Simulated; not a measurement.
**Stress against strain in Zr**

```xyz
1
Lattice="-1.8100 1.8100 1.8100 1.8100 -1.8100 1.8100 1.8100 1.8100 -1.8100" Properties=species:S:1:pos:R:3 pbc="T T T"
Zr    0.0000    0.0000    0.0000
```

The cell comes from COD entry 9008559, which wasn't checked; take it as a given geometry.

Method: DFT, PBEsol, all-electron LAPW, scalar-relativistic.

Numerical set-up: a Γ-centred 14×14×14 k mesh, Fermi–Dirac smearing of 0.08 eV, basis error target 0.5 meV/atom, no spin polarisation.

The strain is applied along the Cartesian axes of the cell as listed (γ is the engineering shear, twice εxy = εyz = εzx). Fractional coordinates are held (clamped ions).

σ is the change of stress from the unstrained cell, whose pressure is -6.67 GPa (positive in compression); in σ tension is positive, so slopes are stress–strain coefficients at that pressure. In a metal the k mesh adds noise.

Only quantities that a quadratic follows smoothly over the whole series are listed; rougher ones are left out.

```
      γ  σxy (GPa)
-0.0300      -0.62
-0.0200      -0.46
 0.0000       0.00
 0.0100       0.29
 0.0200       0.59
 0.0300       0.91
```

Q: Fit the series and read off the stiffness at zero strain.

A: Least-squares fits y = p0 + p1 x + p2 x² to the rows give σxy (GPa): p1 = 25.8, p2 = 150. So C44 (clamped ions) = 26 GPa.

Q: One run, at γ = -0.0100, is withheld. Predict its row.

A: The fits give -0.24; the run gave -0.26.

Time and hardware: 7 timed runs behind this needed 10 to 13 s of wall time each (median 12 s), on one thread of Arm Neoverse V1 or Intel Xeon 6975P-C (Granite Rapids). Launch command: `dft run input.yaml --threads 1 --pin off --max-ram 3072MiB --backend cpu --events-out ev --progress --plain --runs-dir out`. The hosts were shared with other jobs. The program was a development build.
